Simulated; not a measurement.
Si3N4 with Zr replacing Si, one structure, two calculations

Cell: a supercell of Si3N4 (space group P6_3/m) built from a COD entry (perhaps calculated rather than measured), with the ions relaxed around the defect (PBE).

Space group Pm (No. 6); a = 7.6044, b = 8.7189, c = 7.6044 Å, β = 120.00°.

| site | Wyckoff | site symmetry | x | y | z |
| --- | --- | --- | --- | --- | --- |
| Zr | 1b | m | 0.4170 | 0.5000 | 0.2615 |
| Si2 | 2c | 1 | 0.4015 | 0.1584 | 0.2299 |
| Si4 | 2c | 1 | 0.1698 | 0.3252 | 0.4129 |
| Si5 | 1a | m | 0.1665 | 0.0000 | 0.4040 |
| Si7 | 1b | m | 0.7865 | 0.5000 | 0.1695 |
| Si8 | 2c | 1 | 0.7610 | 0.1669 | 0.1694 |
| Si10 | 2c | 1 | 0.5915 | 0.3320 | 0.7614 |
| Si11 | 1a | m | 0.5914 | 0.0000 | 0.7642 |
| Si13 | 1b | m | 0.8414 | 0.5000 | 0.6000 |
| Si14 | 2c | 1 | 0.8244 | 0.1657 | 0.5911 |
| Si16 | 2c | 1 | 0.2336 | 0.3315 | 0.8278 |
| Si17 | 1a | m | 0.2312 | 0.0000 | 0.8229 |
| N19 | 1b | m | 0.2932 | 0.5000 | 0.9578 |
| N20 | 2c | 1 | 0.3033 | 0.1648 | 0.9698 |
| N22 | 2c | 1 | 0.3247 | 0.3034 | 0.3166 |
| N23 | 1a | m | 0.3154 | 0.0000 | 0.2910 |
| N25 | 1b | m | 0.0490 | 0.5000 | 0.3202 |
| N26 | 2c | 1 | 0.0186 | 0.1642 | 0.3370 |
| N28 | 2c | 1 | 0.7070 | 0.3341 | 0.0245 |
| N29 | 1a | m | 0.6962 | 0.0000 | 0.0261 |
| N31 | 1b | m | 0.6562 | 0.5000 | 0.6762 |
| N32 | 2c | 1 | 0.6692 | 0.1653 | 0.6973 |
| N34 | 2c | 1 | 0.9728 | 0.3297 | 0.6775 |
| N35 | 1a | m | 0.9689 | 0.0000 | 0.6696 |
| N37 | 1b | m | 0.7118 | 0.5000 | 0.3439 |
| N38 | 2c | 1 | 0.6609 | 0.1672 | 0.3299 |
| N40 | 2c | 1 | 0.3338 | 0.3314 | 0.6700 |
| N41 | 1a | m | 0.3311 | 0.0000 | 0.6630 |

One atom of each set is listed; the run and its k-mesh use a cell of 42 atoms with edges of 7.60, 7.60, 8.72 Å.

First run. Method: Kohn–Sham DFT, PBE, plane waves and PAW, scalar-relativistic, 420 eV cutoff, Γ-centred 3×3×2 k-points, Fermi–Dirac smearing 0.01 eV.

```
site  V_zz (10²¹ V/m²)     η
  Zr             -6.98  0.88
 Si5             -0.56  0.93
 Si8             -0.78  0.97
Si14              0.93  0.55
 N19              3.30  0.31
 N22              2.88  0.29
 N23             -3.70  0.94
 N25             -4.45  0.38
 N26             -4.82  0.17
 N28             -4.91  0.13
 N29             -4.92  0.14
 N38             -4.25  0.18
 N40             -4.66  0.25
 N41             -4.80  0.03
```

Second run. The same atoms and settings, except that the functional is r2SCAN and the cutoff is 500 eV.

**Question.** Given the first result, estimate the second.

**Answer.** 

```tsv
site	V_zz	η	change of V_zz
Zr	-6.91	0.89	+0.07
Si5	-0.55	0.97	+0.01
Si8	0.78	0.98	–
Si14	0.94	0.52	+0.01
N19	3.32	0.28	+0.02
N22	2.88	0.31	0.00
N23	-3.63	0.98	+0.07
N25	-4.43	0.39	+0.02
N26	-4.84	0.17	-0.02
N28	-4.87	0.14	+0.04
N29	-4.90	0.15	+0.02
N38	-4.29	0.19	-0.04
N40	-4.72	0.26	-0.06
N41	-4.88	0.03	-0.08
```

The largest change of V_zz along a kept axis is on N41, from -4.80 to -4.88. In per cent, |V_zz| changes by -1 on Zr, -2 to +1 on Si, -2 to +2 on N (all sites that start above 0.5, bar those whose gradient vanishes or changes sign or whose main axis turns by over 40°). On Si8 the largest principal value lies along another axis in the second run, so the two V_zz can't be compared directly. The table leaves out 14 of the 28 sites, with |V_zz| up to 5.15; their tensors move by 0.05 at most along any direction. The statements above cover all sites.

The defect repeats with the cell of 42 atoms, so it feels its images: sites between two images don't show the values beside a lone defect, and zeros or small values of η there can come from the images' arrangement. N and Si carry a gradient in the pure host already, so the values there aren't the defect's effect alone. The relaxation keeps the site symmetry m of the start, so the impurity can move only within its mirror plane; a start off the site could end lower. Without spin–orbit coupling (the program notes it for Zr) the gradients can shift by some per cent, and by up to a factor of two, as the program warns.
For the first run: The cell keeps the host's lattice, where the PBE pressure is 13 GPa.
For the second run: The cell keeps the host's lattice, where the r2SCAN pressure is 7 GPa.

Timing: of two timed runs behind this (inputs of 42 atoms), the shorter needed 97 s of wall time and the longer 3 min, on one thread of Intel Xeon 6975P-C (Granite Rapids). Launch command: `dft run input.yaml --threads 1 --pin off --max-ram 3072MiB --backend cpu --events-out ev --progress --plain --runs-dir out`. The machines were shared, so the times are rough. The program was a development build.
